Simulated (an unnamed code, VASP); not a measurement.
# Two plane-wave programs on S

```
CELL_PARAMETERS angstrom
1.63850 0.94599 0.86133
-1.63850 0.94599 0.86133
0.00000 -1.89198 0.86133
ATOMIC_POSITIONS crystal
S 0.00000 0.00000 0.00000
```

This isn't the form of S at room conditions, which is orthorhombic, of S8 rings.

Alike in both runs: task relaxation of cell and atoms; functional PBEsol; k mesh 8 × 8 × 8; occupations methfessel-paxton of order 1, width 0.02 eV; no spin polarisation.

|  | VASP | unnamed code |
| --- | --- | --- |
| version | VASP 6.6.1 | unnamed code |
| potentials or method | VASP PAW PBE potentials, release 64 (S) | plane waves, PAW |
| plane-wave cutoff (eV) | 600 | 420 |
| valence electrons in the cell | 6 | 6 |

The unnamed code gave:

- relaxed volume (Å³/atom): 16.51
- relaxed cell length with the largest relative difference (Å): 2.552
- energy change over the relaxation (meV/atom): -2996

Problem. What did VASP give for the same quantities?

Solution. Relaxed volume (Å³/atom): 16.44; relaxed cell length with the largest relative difference (Å): 2.551; energy change over the relaxation (meV/atom): -2990.

Caveats: the k mesh is coarse (spacing up to 0.41 Å⁻¹), so the values aren't converged; the volume moved by over 15 %; the PAW data sets were made with another functional, which shifts forces and pressure a little (VASP); the volume moved by +105 % from the deposited cell, more than functionals usually miss. Zero-point motion and thermal expansion aren't in these numbers.
